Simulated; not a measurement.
## Cd2SeS: the effect of functional

The system is Cd2SeS.

```
Cd Se S
1.0
     4.29765    0.00000    0.00000
    -2.14883    3.72188    0.00000
     0.00000    0.00000    7.00787
Cd Se S
2 1 1
Direct
  0.33333 0.66667 0.00964
  0.00000 0.00000 0.49023
  0.33333 0.66667 0.62575
  0.00000 0.00000 0.12238
```

The cell comes from a database or a generator and needn't be the stable form of this composition.

Alike in all runs:

```yaml
Program: an electronic-structure code
Task: band structure
Potentials_or_basis: built-in PAW
k_mesh: 4 × 4 × 2
Occupations: fermi-dirac, width 0.05 eV
Spin: no spin polarisation
```

| functional | cutoff | gap on the mesh (eV) | pressure (GPa) |
| --- | --- | --- | --- |
| LDA | 420 eV (not typed: the program's choice for these potentials) | 0.40 | -4.8 |
| PBEsol | 420 eV (not typed: the program's choice for these potentials) | 0.55 | -2.9 |
| r2SCAN | 500 eV (not typed: the program's choice for these potentials) | ? | ? |
| HSE06 | 420 eV (not typed: the program's choice for these potentials) | 1.63 | -1.4 |
| PBE0 | 420 eV (not typed: the program's choice for these potentials) | 2.29 | -1.6 |
| r2SCAN0 | 500 eV (not typed: the program's choice for these potentials) | 2.56 | -2.3 |

**Question.** What does the run with functional r2SCAN give?

**Answer.** gap on the mesh 1.14 eV; pressure -1.7 GPa.

Caveats: all runs use coarse meshes; the PAW data sets come from PBE, with cores solved anew for the run's functional, which leaves a small shift of forces and pressure; the thresholds are loose for stress (some runs).

Wall times with 4 atoms in the input: PBEsol band structure, 9.5 s; LDA band structure, 14 s; r2SCAN band structure, 19 s; PBE0 band structure, 3.6 min; HSE06 band structure, 3.7 min; r2SCAN0 band structure, 5.5 min. They ran on 2 threads of Intel Xeon Platinum 8259CL (Skylake/Cascade Lake). This isn't a like-for-like benchmark. The hosts were shared, and the program was a development build.
